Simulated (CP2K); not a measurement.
## FeO (Wuestite) under changes of volume

One of the cells (10.013 Å³/atom); the others are scaled copies at fixed shape and fractional positions:

```
Fe O
1.0
     3.04820    0.00000    0.00000
     1.52410    2.63982    0.00000
     1.52410    0.87994    2.48884
Fe O
1 1
Direct
  0.00000 0.00000 0.00000
  0.50000 0.50000 0.50000
```

* Program: CP2K 2026.2
* Functional: PBEsol
* Potentials or basis: POTENTIAL_UZH Fe GTH-PBE-q16, O GTH-PBE-q6; TZVP-MOLOPT-PBE-GTH basis
* Density cutoff: 8163 eV
* k mesh: 11 × 11 × 11
* Occupations: fermi-dirac, width 0.05 eV
* Spin: collinear spin, ferromagnetic start
* Starting moments: [3.0, 0.0] μB

```csv
volume (Å³/atom),energy over the lowest point (meV/atom),pressure (GPa)
9.413,?,?
9.613,0.00,0.2
9.813,2.44,-3.9
10.013,9.76,-7.6
10.214,21.45,-10.9
10.414,37.02,-13.8
10.614,55.98,-16.3
```

**Question.** What does the run at 9.413 Å³/atom give?

**Answer.** Energy over the lowest point 3.01 meV/atom; pressure 4.8 GPa.

Worked out: A Birch-Murnaghan fit of order 3 (a polynomial in V^(-2/3)) to the other rows has its minimum at 9.62 Å³/atom with B0 = V·E''(V) = 210 GPa and B' = 4.6. It gives 3.03 meV/atom at 9.413 Å³/atom, against the run's 3.01, and -dE/dV = 4.8 GPa, against 4.8.

Energies are extrapolated to zero smearing.

Caveats: the potentials were made for another functional, which shifts forces and pressure; the basis of atomic orbitals isn't converged, which shifts pressures, moduli and gaps; a cell with one magnetic atom can't hold antiferromagnetic order, which such compounds often take.

Timing: 7 timed runs behind this (PBEsol single point; inputs of 2 atoms) took 2.7 to 3.1 min of wall time each (median 2.9 min), on one thread of Arm Neoverse V2. Launch command: `OMP_NUM_THREADS=1 cp2k.psmp -i feo_eos.inp -o feo_eos.out`. The hosts were shared with other jobs, which can slow a run.
